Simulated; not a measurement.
AgAu₃: what the smearing entropy tells about the Fermi level

These are results of an electronic-structure code, DFT PBE, scalar-relativistic, plane waves, PAW, not measurements.

```xyz
4
Lattice="4.1216 0.0000 0.0000 0.0000 4.1216 0.0000 0.0000 0.0000 4.1216" Properties=species:S:1:pos:R:3 pbc="T T T"
Ag    2.0608    2.0608    2.0608
Au    2.0608    0.0000    0.0000
Au    0.0000    2.0608    0.0000
Au    0.0000    0.0000    2.0608
```

- plane-wave cutoff: 420 eV
- Γ-centred k-mesh: 10×10×10
- spin treatment: unpolarised

The same metal under several smearings of width σ, on one mesh. F is the free energy, TS the smearing's entropy term for the cell of 4 atoms, and E = F + TS. Gaussian occupations are ½ erfc[(ε − μ)/σ], and N counts both spins. Spin–orbit coupling is left out, which shifts the bands of heavy elements.

| rule | σ (eV) | F − F(narrowest) (meV/atom) | TS (meV/cell) |
| --- | --- | --- | --- |
| Fermi–Dirac | 0.01 | -0.032 | 0.665 |
| Fermi–Dirac | 0.3 | -41.894 | 335.107 |
| Gaussian | 0.02 | 0.000 | 0.494 |
| Gaussian | 0.1 | -0.802 | 6.126 |
| Gaussian | 0.2 | -3.053 | 23.578 |
| Gaussian | 0.3 | -6.704 | 52.216 |

Problem. For a density of states N (both spins) that is flat over the smeared range, TS = Nσ²/2 (Gaussian) and (π²/3)Nσ² (Fermi–Dirac). What N does each run give?

Solution.
| rule | σ (eV) | N (states/eV a cell) |
| --- | --- | --- |
| Fermi–Dirac | 0.01 | 2.02 |
| Fermi–Dirac | 0.3 | 1.13 |
| Gaussian | 0.02 | 2.47 |
| Gaussian | 0.1 | 1.23 |
| Gaussian | 0.2 | 1.18 |
| Gaussian | 0.3 | 1.16 |

Equal entropy needs σ_Gauss = π√(2/3) σ_FD = 2.57 σ_FD, so a Fermi–Dirac width acts like a Gaussian one 2.57 times as large. At moderate widths N lies between 1.16 and 1.23, nearly constant, so the density of states is smooth near the Fermi level and the mesh resolves it. At the narrowest widths only the few mesh levels within σ of μ count, so N can scatter there.

Problem. To second order F = E0 − TS/2 and E = E0 + TS/2. How well does E0 = (E + F)/2 undo the smearing?

Solution.
| rule | σ (eV) | F − E0(narrowest) (meV/atom) | (E + F)/2 − E0(narrowest) (meV/atom) |
| --- | --- | --- | --- |
| Fermi–Dirac | 0.01 | -0.09 | -0.01 |
| Fermi–Dirac | 0.3 | -41.96 | -0.07 |
| Gaussian | 0.02 | -0.06 | 0.00 |
| Gaussian | 0.1 | -0.86 | -0.10 |
| Gaussian | 0.2 | -3.11 | -0.17 |
| Gaussian | 0.3 | -6.77 | -0.24 |

At Gaussian 0.3 eV the free energy is off by -6.77 meV/atom and the mean by -0.24. What remains is of order σ⁴ plus the mesh error of the narrowest run, which is no exact reference. Forces and stress are derivatives of F, not of E0, so they keep the σ² error.

Run times: 6 timed runs behind this (PBE single point; inputs of 4 atoms) needed 2.2 to 3.1 s of wall time each (median 2.6 s), on 2 threads (processor not recorded). The program was a development build.
